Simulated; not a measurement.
# TaS₂: a line through an energy map

How does the energy of TaS2 (P6_3/mmc, No. 194; 6 atoms in the cell) vary with c/a of the conventional cell, at volume per atom = 18.893 Å³?

Program: an electronic-structure code. Level of theory: DFT PBEsol+D3(BJ), scalar-relativistic, plane waves, PAW. These are calculated values, not measurements.

72 further runs of the same task are left out: 72 set aside as unsound or not needed.

## Step 1: The system as given

Symmetry: P6_3/mmc, No. 194, hexagonal system. The conventional cell has a = 3.257 Å, b = 3.257 Å, c = 11.258 Å, α = 90.00°, β = 90.00°, γ = 120.00°. Ta (site symmetry -6m2) is surrounded by 6 S at 2.44 Å. S (site symmetry 3m) has 3 Ta at 2.44 Å as nearest neighbours.

As a file:

```cif
data_structure
_symmetry_space_group_name_H-M 'P6_3/mmc'
_symmetry_Int_Tables_number 194
_cell_length_a 3.2571
_cell_length_b 3.2571
_cell_length_c 11.2575
_cell_angle_alpha 90.000
_cell_angle_beta 90.000
_cell_angle_gamma 120.000
_cell_volume 103.43
loop_
_atom_site_label
_atom_site_type_symbol
_atom_site_symmetry_multiplicity
_atom_site_Wyckoff_symbol
_atom_site_fract_x
_atom_site_fract_y
_atom_site_fract_z
_atom_site_occupancy
Ta1 Ta 2 b 0.00000 0.00000 0.25000 1
S1 S 4 f 0.33333 0.66667 0.11134 1
```

It is the result of an earlier relaxation at this level (volume 17.24 Å³/atom; gap on the mesh: none (metal)).

## Step 2: Plan of the line

The energy is mapped over volume and the cell's shape.

The axes are (1) volume per atom: 11 values from 15.169 to 19.307 Å³; (2) c/a of the conventional cell: 11 values from 3.064 to 3.899.

Nothing else is relaxed (fractional coordinates fixed). Energies count from the relaxed crystal. Points are written as (first, second).

## Step 3: Grid point (18.893 Å³, 3.064)

Input file input.yaml:

```yaml
crystal:
  lattice:
    - [3.495895447, 0.0, 0.0]
    - [-1.7479477235, 3.0275342661, 0.0]
    - [0.0, 0.0, 10.7103748811]
  atoms:
    - { symbol: Ta, position: [0.0, 0.0, 0.25] }
    - { symbol: Ta, position: [0.0, 0.0, 0.75] }
    - { symbol: S, position: [0.3333333333, 0.6666666667, 0.1113394182] }
    - { symbol: S, position: [0.6666666667, 0.3333333333, 0.6113394182] }
    - { symbol: S, position: [0.3333333333, 0.6666666667, 0.3886605818] }
    - { symbol: S, position: [0.6666666667, 0.3333333333, 0.8886605818] }
basis:
  ecutwfc: 420
kpoints:
  mp_grid: { grid: [15, 15, 4] }
hamiltonian:
  xc: pbesol
  pseudopotentials: { kind: paw }
  dispersion: d3bj
scf:
  occupations: { method: gaussian, width: 0.15 }
output:
  forces: true
  stress: true
  eigenvalues: true
```

The run is started by

```
> dft run input.yaml --threads 4 --pin off --max-ram 8192MiB --backend cpu --events-out ev --progress --plain --runs-dir out
```

The program printed, cut to the lines that bear on the results:

```text
Warning: RAYON_NUM_THREADS=4 ignored (pool sized by the plan → 4); use --threads N
[...]
Pseudopotentials: kind: paw
Pseudopotential: Ta, paw, valence charge 13, recommended cutoff 420 eV (normal), Ta.paw
Pseudopotential: S, paw, valence charge 6, recommended cutoff 420 eV (normal), S.paw
Functional definition: PBEsol
[...]
Crystal: 6 atoms, lattice volume = 113.358 Å³
Basis set: ecut = 420 eV, 2213 PW (Γ), exchange–correlation on 48×48×144 points (8 copies of the dense FFT grid, shifted against one another)
Bands: 31, of which v1, the nominal top of the filled ones, is band 25 counted from 1 (24 counted from 0)
Symmetry: 24 space group operations
Space group: P63/mmc (ITA 194), of the structure as read, at distance tolerance 4.8e-5 Å
k-points: 81 of 900
[...]
SCF iter   1: F=—  HF=-23160.886759 eV  |F-HF|=—  |Δ(HF+E_count)|=         —  Δρ=1.09e-2  dr2=3.15e-1  ethr=1.77e-3  ⟨swp⟩=5.2  Hψ=10931  notcnv=0
[...]
SCF iter   6: F=-23160.843533 eV  HF=-23160.843533 eV  |F-HF|=2.08e-9  |Δ(HF+E_count)|=   3.29e-7  Δρ=4.88e-6  dr2=2.95e-8  ethr=2.00e-10  ⟨swp⟩=9.9  Hψ=12613  notcnv=0
[...]
SCF converged after 6 iterations
Free energy (F): -23160.843533 eV
[...]
E sigma→0 (E₀):  -23160.810277 eV
Entropy (-TS):   -0.066513 eV (-11.085 meV/atom)
Fermi energy:    10.175218 eV
[...]
--- Forces (eV/Å), atoms counted from 1 ---
  atom   1  Ta     0.00000000     0.00000000    -0.00000000
  atom   2  Ta     0.00000000    -0.00000000     0.00000000
  atom   3  S      0.00000000     0.00000000     0.22141030
  atom   4  S     -0.00000000     0.00000000     0.22141030
  atom   5  S      0.00000000     0.00000000    -0.22141030
  atom   6  S     -0.00000000    -0.00000000    -0.22141030
[...]
--- Stress (GPa, compression-positive) ---
      -16.634981      -0.000000      -0.000000
        0.000000     -16.634981       0.000000
       -0.000000       0.000000       0.132752
  P = ⅓ Tr σ = -11.0457 GPa (-110.457 kbar)
--- Band table (eV; the first three rows and the last of 81) ---
[...]
```

Wall time 6.7 s (4 threads of Arm Neoverse N1, shared host); peak memory 0.53 GiB.

On the map this point reads 147 meV/atom.

## Step 4: Grid point (18.893 Å³, 3.139)

input.yaml, as its differences from that of step 3:

```diff
@@ -2,5 +2,5 @@
   lattice:
-    - [3.495895447, 0.0, 0.0]
-    - [-1.7479477235, 3.0275342661, 0.0]
-    - [0.0, 0.0, 10.7103748811]
+    - [3.4678992364, 0.0, 0.0]
+    - [-1.7339496182, 3.0032888365, 0.0]
+    - [0.0, 0.0, 10.8840017535]
   atoms:
@@ -26 +26,5 @@
   eigenvalues: true
+  write_density: true
+  write_potential: true
+  elf: true
+  volumetric_format: npy
```

The run is started by

```
> dft run input.yaml --threads 4 --pin off --max-ram 8192MiB --backend cpu --events-out ev --progress --plain --runs-dir out
```

The program printed, cut to the lines that bear on the results:

```text
Warning: RAYON_NUM_THREADS=4 ignored (pool sized by the plan → 4); use --threads N
[...]
Pseudopotentials: kind: paw
Pseudopotential: Ta, paw, valence charge 13, recommended cutoff 420 eV (normal), Ta.paw
Pseudopotential: S, paw, valence charge 6, recommended cutoff 420 eV (normal), S.paw
Functional definition: PBEsol
[...]
Crystal: 6 atoms, lattice volume = 113.358 Å³
Basis set: ecut = 420 eV, 2215 PW (Γ), exchange–correlation on 48×48×150 points (8 copies of the dense FFT grid, shifted against one another)
Bands: 31, of which v1, the nominal top of the filled ones, is band 25 counted from 1 (24 counted from 0)
Symmetry: 24 space group operations
Space group: P63/mmc (ITA 194), of the structure as read, at distance tolerance 4.8e-5 Å
k-points: 81 of 900
[...]
SCF iter   1: F=—  HF=-23161.051347 eV  |F-HF|=—  |Δ(HF+E_count)|=         —  Δρ=9.74e-3  dr2=2.46e-1  ethr=1.77e-3  ⟨swp⟩=5.2  Hψ=10948  notcnv=0
[...]
SCF iter   6: F=-23161.018036 eV  HF=-23161.018036 eV  |F-HF|=4.23e-9  |Δ(HF+E_count)|=   4.67e-7  Δρ=3.80e-6  dr2=1.19e-8  ethr=2.00e-10  ⟨swp⟩=13.9  Hψ=19214  notcnv=0
[...]
SCF converged after 6 iterations
Free energy (F): -23161.018036 eV
[...]
E sigma→0 (E₀):  -23160.986437 eV
Entropy (-TS):   -0.063198 eV (-10.533 meV/atom)
Fermi energy:    10.136002 eV
[...]
--- Forces (eV/Å), atoms counted from 1 ---
  atom   1  Ta     0.00000000    -0.00000000     0.00000000
  atom   2  Ta     0.00000000     0.00000000     0.00000000
  atom   3  S      0.00000000    -0.00000000     0.38882892
  atom   4  S     -0.00000000     0.00000000     0.38882892
  atom   5  S      0.00000000    -0.00000000    -0.38882892
  atom   6  S     -0.00000000     0.00000000    -0.38882892
[...]
--- Stress (GPa, compression-positive) ---
      -15.784572      -0.000000       0.000000
        0.000000     -15.784572       0.000000
        0.000000       0.000000      -1.914373
  P = ⅓ Tr σ = -11.1612 GPa (-111.612 kbar)
--- Band table (eV; the first three rows and the last of 81) ---
[...]
```

It took 9.1 s on 4 threads of Arm Neoverse N1, shared host; peak memory 0.54 GiB.

Density in a lattice plane of the grid's cell (edges 3.47 and 10.88 Å, at 0.000 of the third edge), which holds Ta.

Ten even steps from '0' (0.02 e/Å³) to '9' (4.28 e/Å³):
```
00000000
00000000
00000000
95100015
79200029
85100015
00000000
00000000
00000000
00000000
00000000
00000000
00000000
85100015
79200029
95100015
00000000
00000000
00000000
00000000
```
Columns run along the first of these edges and rows up along the second, over one cell in 8 and 20 even steps from the bottom left corner. Atoms in the plane (fractional): Ta at (0.00, 0.25), Ta at (0.00, 0.75).

ELF in the same plane.

Values, 12 rows by 6 columns:
```
0.11 0.23 0.63 0.73 0.63 0.23
0.40 0.20 0.52 0.69 0.52 0.20
0.02 0.74 0.13 0.30 0.13 0.74
0.41 0.21 0.52 0.69 0.52 0.21
0.11 0.24 0.64 0.73 0.64 0.24
0.01 0.03 0.08 0.13 0.08 0.03
0.11 0.24 0.64 0.73 0.64 0.24
0.41 0.21 0.52 0.69 0.52 0.21
0.02 0.74 0.13 0.30 0.13 0.74
0.40 0.20 0.52 0.69 0.52 0.20
0.11 0.23 0.63 0.73 0.63 0.23
0.01 0.03 0.08 0.11 0.08 0.03
```
Columns run along the first of these edges and rows up along the second, over one cell in 6 and 12 even steps from the bottom left corner. Atoms in the plane (fractional): Ta at (0.00, 0.25), Ta at (0.00, 0.75).

Both are smooth fields of the valence electrons: close to the nuclei they are not physical.

The highest ELF values outside the cores: 0.93 beside S, off the lines to its neighbours, 0.8 Å from S; 0.88 on the S–Ta line, 0.9 Å from S.

On the map this point reads 118 meV/atom.

## Step 5: Grid point (18.893 Å³, 3.215)

input.yaml, as its differences from that of step 4:

```diff
@@ -2,5 +2,5 @@
   lattice:
-    - [3.4678992364, 0.0, 0.0]
-    - [-1.7339496182, 3.0032888365, 0.0]
-    - [0.0, 0.0, 10.8840017535]
+    - [3.4401365856, 0.0, 0.0]
+    - [-1.7200682928, 2.9792456756, 0.0]
+    - [0.0, 0.0, 11.0603831364]
   atoms:
@@ -26,5 +26 @@
   eigenvalues: true
-  write_density: true
-  write_potential: true
-  elf: true
-  volumetric_format: npy
```

The run is started by

```
> dft run input.yaml --threads 4 --pin off --max-ram 8192MiB --backend cpu --events-out ev --progress --plain --runs-dir out
```

The program printed, cut to the lines that bear on the results:

```text
Warning: RAYON_NUM_THREADS=4 ignored (pool sized by the plan → 4); use --threads N
[...]
Pseudopotentials: kind: paw
Pseudopotential: Ta, paw, valence charge 13, recommended cutoff 420 eV (normal), Ta.paw
Pseudopotential: S, paw, valence charge 6, recommended cutoff 420 eV (normal), S.paw
Functional definition: PBEsol
[...]
Crystal: 6 atoms, lattice volume = 113.358 Å³
Basis set: ecut = 420 eV, 2197 PW (Γ), exchange–correlation on 48×48×150 points (8 copies of the dense FFT grid, shifted against one another)
Bands: 31, of which v1, the nominal top of the filled ones, is band 25 counted from 1 (24 counted from 0)
Symmetry: 24 space group operations
Space group: P63/mmc (ITA 194), of the structure as read, at distance tolerance 4.8e-5 Å
k-points: 81 of 900
[...]
SCF iter   1: F=—  HF=-23161.183744 eV  |F-HF|=—  |Δ(HF+E_count)|=         —  Δρ=8.84e-3  dr2=1.95e-1  ethr=1.77e-3  ⟨swp⟩=5.2  Hψ=10966  notcnv=0
[...]
SCF iter   6: F=-23161.158011 eV  HF=-23161.158011 eV  |F-HF|=5.21e-9  |Δ(HF+E_count)|=   5.94e-7  Δρ=3.82e-6  dr2=2.30e-8  ethr=2.00e-10  ⟨swp⟩=10.0  Hψ=11841  notcnv=0
[...]
SCF converged after 6 iterations
Free energy (F): -23161.158011 eV
[...]
E sigma→0 (E₀):  -23161.128492 eV
Entropy (-TS):   -0.059038 eV (-9.840 meV/atom)
Fermi energy:    10.100277 eV
[...]
--- Forces (eV/Å), atoms counted from 1 ---
  atom   1  Ta     0.00000000     0.00000000    -0.00000000
  atom   2  Ta     0.00000000    -0.00000000     0.00000000
  atom   3  S     -0.00000000     0.00000000     0.57674451
  atom   4  S     -0.00000000    -0.00000000     0.57674451
  atom   5  S     -0.00000000     0.00000000    -0.57674451
  atom   6  S      0.00000000    -0.00000000    -0.57674451
[...]
--- Stress (GPa, compression-positive) ---
      -14.870444       0.000000      -0.000000
        0.000000     -14.870444      -0.000000
       -0.000000      -0.000000      -4.193970
  P = ⅓ Tr σ = -11.3116 GPa (-113.116 kbar)
--- Band table (eV; the first three rows and the last of 81) ---
[...]
```

It took 6.9 s on 4 threads of Arm Neoverse N1, shared host; peak memory 0.54 GiB.

Energy on the map's scale: 95 meV/atom.

## Step 6: The run at (18.893 Å³, 3.294)

input.yaml, as its differences from that of step 5:

```diff
@@ -2,5 +2,5 @@
   lattice:
-    - [3.4401365856, 0.0, 0.0]
-    - [-1.7200682928, 2.9792456756, 0.0]
-    - [0.0, 0.0, 11.0603831364]
+    - [3.4125856725, 0.0, 0.0]
+    - [-1.7062928363, 2.955385885, 0.0]
+    - [0.0, 0.0, 11.2396921709]
   atoms:
```

The run is started by

```
> dft run input.yaml --threads 4 --pin off --max-ram 8192MiB --backend cpu --events-out ev --progress --plain --runs-dir out
```

The program printed, cut to the lines that bear on the results:

```text
[...]
SCF converged after 6 iterations
Free energy (F): -23161.259281 eV
[...]
E sigma→0 (E₀):  -23161.231405 eV
Entropy (-TS):   -0.055751 eV (-9.292 meV/atom)
Fermi energy:    10.070101 eV
[...]
--- Forces (eV/Å), atoms counted from 1 ---
  atom   1  Ta    -0.00000000     0.00000000     0.00000000
  atom   2  Ta     0.00000000     0.00000000     0.00000000
  atom   3  S     -0.00000000     0.00000000     0.78546568
  atom   4  S      0.00000000    -0.00000000     0.78546568
  atom   5  S     -0.00000000     0.00000000    -0.78546568
  atom   6  S      0.00000000    -0.00000000    -0.78546568
[...]
--- Stress (GPa, compression-positive) ---
      -13.846338      -0.000000       0.000000
        0.000000     -13.846338       0.000000
        0.000000       0.000000      -6.784573
  P = ⅓ Tr σ = -11.4924 GPa (-114.924 kbar)
--- Band table (eV; the first three rows and the last of 81) ---
[...]
```

Run time: 6.7 s. Hardware: 4 threads of Arm Neoverse N1, shared host; peak memory 0.54 GiB.

On the map this point reads 78 meV/atom.

## Step 7: Grid point (18.893 Å³, 3.374)

input.yaml, as its differences from that of step 6:

```diff
@@ -2,5 +2,5 @@
   lattice:
-    - [3.4125856725, 0.0, 0.0]
-    - [-1.7062928363, 2.955385885, 0.0]
-    - [0.0, 0.0, 11.2396921709]
+    - [3.3852944223, 0.0, 0.0]
+    - [-1.6926472111, 2.931750969, 0.0]
+    - [0.0, 0.0, 11.4216448512]
   atoms:
```

The run is started by

```
> dft run input.yaml --threads 4 --pin off --max-ram 8192MiB --backend cpu --events-out ev --progress --plain --runs-dir out
```

The program printed, cut to the lines that bear on the results:

```text
Warning: RAYON_NUM_THREADS=4 ignored (pool sized by the plan → 4); use --threads N
[...]
Pseudopotentials: kind: paw
Pseudopotential: Ta, paw, valence charge 13, recommended cutoff 420 eV (normal), Ta.paw
Pseudopotential: S, paw, valence charge 6, recommended cutoff 420 eV (normal), S.paw
Functional definition: PBEsol
[...]
Crystal: 6 atoms, lattice volume = 113.358 Å³
Basis set: ecut = 420 eV, 2223 PW (Γ), exchange–correlation on 48×48×160 points (8 copies of the dense FFT grid, shifted against one another)
Bands: 31, of which v1, the nominal top of the filled ones, is band 25 counted from 1 (24 counted from 0)
Symmetry: 24 space group operations
Space group: P63/mmc (ITA 194), of the structure as read, at distance tolerance 4.8e-5 Å
k-points: 81 of 900
[...]
SCF iter   1: F=—  HF=-23161.334027 eV  |F-HF|=—  |Δ(HF+E_count)|=         —  Δρ=7.76e-3  dr2=1.37e-1  ethr=1.77e-3  ⟨swp⟩=5.1  Hψ=10958  notcnv=0
[...]
SCF iter   7: F=-23161.317717 eV  HF=-23161.317717 eV  |F-HF|=9.82e-11  |Δ(HF+E_count)|=   3.23e-8  Δρ=2.15e-6  dr2=7.55e-9  ethr=2.00e-10  ⟨swp⟩=9.0  Hψ=10329  notcnv=0
[...]
SCF converged after 7 iterations
Free energy (F): -23161.317717 eV
[...]
E sigma→0 (E₀):  -23161.290493 eV
Entropy (-TS):   -0.054447 eV (-9.074 meV/atom)
Fermi energy:    10.041525 eV
[...]
--- Forces (eV/Å), atoms counted from 1 ---
  atom   1  Ta    -0.00000000    -0.00000000     0.00000000
  atom   2  Ta     0.00000000     0.00000000    -0.00000000
  atom   3  S     -0.00000000    -0.00000000     1.00539097
  atom   4  S      0.00000000     0.00000000     1.00539097
  atom   5  S     -0.00000000    -0.00000000    -1.00539097
  atom   6  S      0.00000000     0.00000000    -1.00539097
[...]
--- Stress (GPa, compression-positive) ---
      -12.736444      -0.000000       0.000000
        0.000000     -12.736444      -0.000000
        0.000000      -0.000000      -9.541007
  P = ⅓ Tr σ = -11.6713 GPa (-116.713 kbar)
--- Band table (eV; the first three rows and the last of 81) ---
[...]
```

Run time: 7.3 s. Hardware: 4 threads of Arm Neoverse N1, shared host; peak memory 0.53 GiB.

On the map this point reads 68 meV/atom.

## Step 8: Point (18.893 Å³, 3.456)

input.yaml, as its differences from that of step 7:

```diff
@@ -2,5 +2,5 @@
   lattice:
-    - [3.3852944223, 0.0, 0.0]
-    - [-1.6926472111, 2.931750969, 0.0]
-    - [0.0, 0.0, 11.4216448512]
+    - [3.3581755875, 0.0, 0.0]
+    - [-1.6790877938, 2.9082653692, 0.0]
+    - [0.0, 0.0, 11.6068599154]
   atoms:
```

The run is started by

```
> dft run input.yaml --threads 4 --pin off --max-ram 8192MiB --backend cpu --events-out ev --progress --plain --runs-dir out
```

The program printed, cut to the lines that bear on the results:

```text
Warning: RAYON_NUM_THREADS=4 ignored (pool sized by the plan → 4); use --threads N
[...]
Pseudopotentials: kind: paw
Pseudopotential: Ta, paw, valence charge 13, recommended cutoff 420 eV (normal), Ta.paw
Pseudopotential: S, paw, valence charge 6, recommended cutoff 420 eV (normal), S.paw
Functional definition: PBEsol
[...]
Crystal: 6 atoms, lattice volume = 113.358 Å³
Basis set: ecut = 420 eV, 2259 PW (Γ), exchange–correlation on 48×48×160 points (8 copies of the dense FFT grid, shifted against one another)
Bands: 31, of which v1, the nominal top of the filled ones, is band 25 counted from 1 (24 counted from 0)
Symmetry: 24 space group operations
Space group: P63/mmc (ITA 194), of the structure as read, at distance tolerance 4.8e-5 Å
k-points: 81 of 900
[...]
SCF iter   1: F=—  HF=-23161.343367 eV  |F-HF|=—  |Δ(HF+E_count)|=         —  Δρ=7.31e-3  dr2=1.14e-1  ethr=1.77e-3  ⟨swp⟩=5.1  Hψ=10942  notcnv=0
[...]
SCF iter   7: F=-23161.331348 eV  HF=-23161.331348 eV  |F-HF|=5.38e-10  |Δ(HF+E_count)|=   5.16e-8  Δρ=2.06e-6  dr2=6.07e-9  ethr=2.00e-10  ⟨swp⟩=9.2  Hψ=10428  notcnv=0
[...]
SCF converged after 7 iterations
Free energy (F): -23161.331348 eV
[...]
E sigma→0 (E₀):  -23161.304357 eV
Entropy (-TS):   -0.053982 eV (-8.997 meV/atom)
Fermi energy:    10.011782 eV
[...]
--- Forces (eV/Å), atoms counted from 1 ---
  atom   1  Ta    -0.00000000    -0.00000000     0.00000000
  atom   2  Ta     0.00000000     0.00000000    -0.00000000
  atom   3  S      0.00000000    -0.00000000     1.23249397
  atom   4  S     -0.00000000    -0.00000000     1.23249397
  atom   5  S      0.00000000     0.00000000    -1.23249397
  atom   6  S     -0.00000000     0.00000000    -1.23249397
[...]
--- Stress (GPa, compression-positive) ---
      -11.558072       0.000000       0.000000
        0.000000     -11.558072       0.000000
        0.000000       0.000000     -12.379719
  P = ⅓ Tr σ = -11.8320 GPa (-118.320 kbar)
--- Band table (eV; the first three rows and the last of 81) ---
[...]
```

Run time: 7.2 s. Hardware: 4 threads of Arm Neoverse N1, shared host; peak memory 0.54 GiB.

Energy on the map's scale: 66 meV/atom.

## Step 9: Point (18.893 Å³, 3.541)

input.yaml, as its differences from that of step 8:

```diff
@@ -2,5 +2,5 @@
   lattice:
-    - [3.3581755875, 0.0, 0.0]
-    - [-1.6790877938, 2.9082653692, 0.0]
-    - [0.0, 0.0, 11.6068599154]
+    - [3.331277443, 0.0, 0.0]
+    - [-1.6656387215, 2.8849708927, 0.0]
+    - [0.0, 0.0, 11.7950540424]
   atoms:
```

The run is started by

```
> dft run input.yaml --threads 4 --pin off --max-ram 8192MiB --backend cpu --events-out ev --progress --plain --runs-dir out
```

The program printed, cut to the lines that bear on the results:

```text
[...]
SCF converged after 7 iterations
Free energy (F): -23161.298565 eV
[...]
E sigma→0 (E₀):  -23161.271660 eV
Entropy (-TS):   -0.053810 eV (-8.968 meV/atom)
Fermi energy:    9.980675 eV
[...]
--- Forces (eV/Å), atoms counted from 1 ---
  atom   1  Ta    -0.00000000    -0.00000000    -0.00000000
  atom   2  Ta     0.00000000     0.00000000     0.00000000
  atom   3  S      0.00000000    -0.00000000     1.46497524
  atom   4  S     -0.00000000     0.00000000     1.46497524
  atom   5  S     -0.00000000    -0.00000000    -1.46497524
  atom   6  S      0.00000000     0.00000000    -1.46497524
[...]
--- Stress (GPa, compression-positive) ---
      -10.321354       0.000000       0.000000
        0.000000     -10.321354      -0.000000
        0.000000      -0.000000     -15.282913
  P = ⅓ Tr σ = -11.9752 GPa (-119.752 kbar)
--- Band table (eV; the first three rows and the last of 81) ---
[...]
```

Run time: 6.9 s. Hardware: 4 threads of Arm Neoverse N1, shared host; peak memory 0.54 GiB.

That is 71 meV/atom from the zero.

## Step 10: Grid point (18.893 Å³, 3.627)

input.yaml, as its differences from that of step 9:

```diff
@@ -2,5 +2,5 @@
   lattice:
-    - [3.331277443, 0.0, 0.0]
-    - [-1.6656387215, 2.8849708927, 0.0]
-    - [0.0, 0.0, 11.7950540424]
+    - [3.3046134893, 0.0, 0.0]
+    - [-1.6523067447, 2.8618792314, 0.0]
+    - [0.0, 0.0, 11.9861635871]
   atoms:
```

The run is started by

```
> dft run input.yaml --threads 4 --pin off --max-ram 8192MiB --backend cpu --events-out ev --progress --plain --runs-dir out
```

The program printed, cut to the lines that bear on the results:

```text
[...]
SCF converged after 7 iterations
Free energy (F): -23161.217966 eV
[...]
E sigma→0 (E₀):  -23161.190906 eV
Entropy (-TS):   -0.054119 eV (-9.020 meV/atom)
Fermi energy:    9.949160 eV
[...]
--- Forces (eV/Å), atoms counted from 1 ---
  atom   1  Ta     0.00000000    -0.00000000     0.00000000
  atom   2  Ta     0.00000000     0.00000000    -0.00000000
  atom   3  S      0.00000000    -0.00000000     1.69795070
  atom   4  S      0.00000000     0.00000000     1.69795070
  atom   5  S      0.00000000    -0.00000000    -1.69795070
  atom   6  S     -0.00000000     0.00000000    -1.69795070
[...]
--- Stress (GPa, compression-positive) ---
       -9.038786      -0.000000       0.000000
       -0.000000      -9.038786      -0.000000
        0.000000      -0.000000     -18.270625
  P = ⅓ Tr σ = -12.1161 GPa (-121.161 kbar)
--- Band table (eV; the first three rows and the last of 81) ---
[...]
```

Run time: 7.1 s. Hardware: 4 threads of Arm Neoverse N1, shared host; peak memory 0.54 GiB.

Energy on the map's scale: 85 meV/atom.

(Continued in part 2 of 2.)
